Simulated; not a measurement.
Input and command of a plane-wave DFT calculation:

```yaml
crystal:
  lattice:
    - [-2.3187310981, 2.3187310981, 8.079489986]
    - [2.3187310981, -2.3187310981, 8.079489986]
    - [2.3187310981, 2.3187310981, -8.079489986]
  atoms:
    - { symbol: Zn, position: [0.25, 0.75, 0.5] }
    - { symbol: Zn, position: [0.5, 0.5, 0.0] }
    - { symbol: W, position: [0.75, 0.25, 0.5] }
    - { symbol: W, position: [0.0, 0.0, 0.0] }
    - { symbol: O, position: [0.9191183561, 0.4269625863, 0.9642703557] }
    - { symbol: O, position: [0.4626922306, 0.9548480004, 0.0357296443] }
    - { symbol: O, position: [0.8308816439, 0.8230374137, 0.5357296443] }
    - { symbol: O, position: [0.2873077694, 0.2951519996, 0.4642703557] }
    - { symbol: O, position: [0.0451519996, 0.0808816439, 0.5078442302] }
    - { symbol: O, position: [0.5730374137, 0.5373077694, 0.4921557698] }
    - { symbol: O, position: [0.7048480004, 0.1691183561, 0.9921557698] }
    - { symbol: O, position: [0.1769625863, 0.7126922306, 0.0078442302] }
basis:
  ecutwfc: 420
kpoints:
  mp_grid: { grid: [8, 8, 8] }
hamiltonian:
  xc: pbe
scf:
  occupations: { method: gaussian, width: 0.02 }
output:
  forces: true
  stress: true
  eigenvalues: true
  write_density: true
  write_potential: true
  elf: true
  volumetric_format: npy
relax:
  adjacent_minimum: "off"
  f_tol: 0.01
  max_steps: 80
  cell: { stress_tol: 0.05 }
```

```bash
dft run input.yaml --threads 1 --pin off --max-ram 2560MiB --backend cpu --events-out ev --progress --plain --runs-dir out
```

Processor: Arm Neoverse V1, 1 thread, on a host shared with other jobs.

Question: Estimate time, memory and problem size.

Answer: About 11 min on 1 thread of Arm Neoverse V1, with other jobs on the host, peak memory 0.87 GiB. It solves 62 bands at 78 k points (the mesh reduced by symmetry) with about 3523 plane waves (on the last cell), in 68 SCF iterations over 10 ionic steps.
